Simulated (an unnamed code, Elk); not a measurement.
Core-level binding energy of Rh in InRh

```yaml
crystal:
  lattice:
    - [0.00000, 3.19600, 3.19600]
    - [3.19600, 0.00000, 3.19600]
    - [3.19600, 3.19600, 0.00000]
  atoms:
    - { symbol: In, position: [0.25000, 0.25000, 0.25000] }
    - { symbol: In, position: [0.75000, 0.75000, 0.75000] }
    - { symbol: Rh, position: [0.00000, 0.00000, 0.00000] }
    - { symbol: Rh, position: [0.50000, 0.50000, 0.50000] }
```

The cell is entry 1539275 of the Crystallography Open Database, unrelaxed.

Level of theory: DFT with PBE, scalar-relativistic, in Elk 11.2.3 (with local patches); a Γ-centred 7×7×7 k mesh, Fermi–Dirac smearing of 0.082 eV, R·Kmax = 7, lmax = 8, sphere radii In 2.48, Rh 2.48 bohr, no spin polarisation. all-electron APW+lo with Dirac cores.

Elk's basis wasn't converged run by run.

Part or all of an electron is taken from a core state of atom 3 (Rh) and put into the lowest empty bands, so the cell stays neutral. The hole repeats at 4.5 Å and is shared by both spins, which makes its energy higher than that of a spin-polarised hole, most of all for deep s shells.

PAW puts the pressure of this cell at 6.47 GPa.

```tsv
hole	ground-state level below the Fermi level (eV)	ΔE per electron (eV)	level below the new Fermi level (eV)	valence charge drawn into the sphere (e)
0.50 in 3p3/2	470.63	475.33	480.18	?
1.00 in 3p3/2	470.63	480.12	489.84	?
```

What belongs in the row "0.50 in 3p3/2", column "valence charge drawn into the sphere (e)"?

0.559.

Give the missing entry: row "1.00 in 3p3/2", column "valence charge drawn into the sphere (e)".

1.085.

Which two entries should agree by Slater's transition-state argument, and do they?

The level at half a hole and the energy of the whole hole: 480.18 against 480.12 eV, a difference of 0.05 eV. The whole hole costs 9.5 eV more than the depth of the ground-state level.

What does the unnamed code give on PAW files with a hole dataset, in the same cell and mesh (cutoff 420 eV, files made under PBE, valence without spin)?

3d 306.28 eV, 2p 3039.18 eV, 3p 487.83 eV. For p, d and f shells these are weighted means of the spin–orbit lines, which lie above the line of higher j. The two programs treat the hole's spin and the core's relativity in different ways, so their absolute values needn't agree.

Wall times with 4 atoms in the input: unnamed code (2 runs), 3.8 to 5.8 s each. They ran on one thread of Intel Xeon 6975P-C (Granite Rapids). The hosts were shared, and the unnamed code was a development build.
